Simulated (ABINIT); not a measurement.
Crystal: RbH.

```
Rb H
1.0
     0.00000    3.01850    3.01850
     3.01850    0.00000    3.01850
     3.01850    3.01850    0.00000
Rb H
1 1
Direct
  0.00000 0.00000 0.00000
  0.50000 0.50000 0.50000
```

Base run:

| Property | Result |
| --- | --- |
| Program | ABINIT 10.8.3 (patched build) |
| Functional | PBEsol |
| Potentials or basis | PseudoDojo NC SR PBEsol v0.4.1 standard |
| Cutoff | 980 eV |
| k mesh | 8 × 8 × 8 |
| Occupations | fermi-dirac, width 0.05 eV |
| Spin | no spin polarisation |

Its results: band gap on the k mesh 2.73 eV, direct; pressure -0.6 GPa.

Task: The run is repeated on the same cell with these changes: functional from PBEsol to LDA; potentials or basis from PseudoDojo NC SR PBEsol v0.4.1 standard to JTH PAW LDA v2.0; cutoff from 980 eV to 680 eV. What comes out?

Result: Band gap on the k mesh 2.56 eV, direct; pressure -1.4 GPa.

Wall time of the runs with 2 atoms in the input: PBEsol single point, 6.3 s; LDA band structure, 12 s. They ran on 4 MPI ranks of Intel Xeon 6975P-C (Granite Rapids). Each time covers all that its run computed. The hosts were shared with other jobs, which can slow a run.
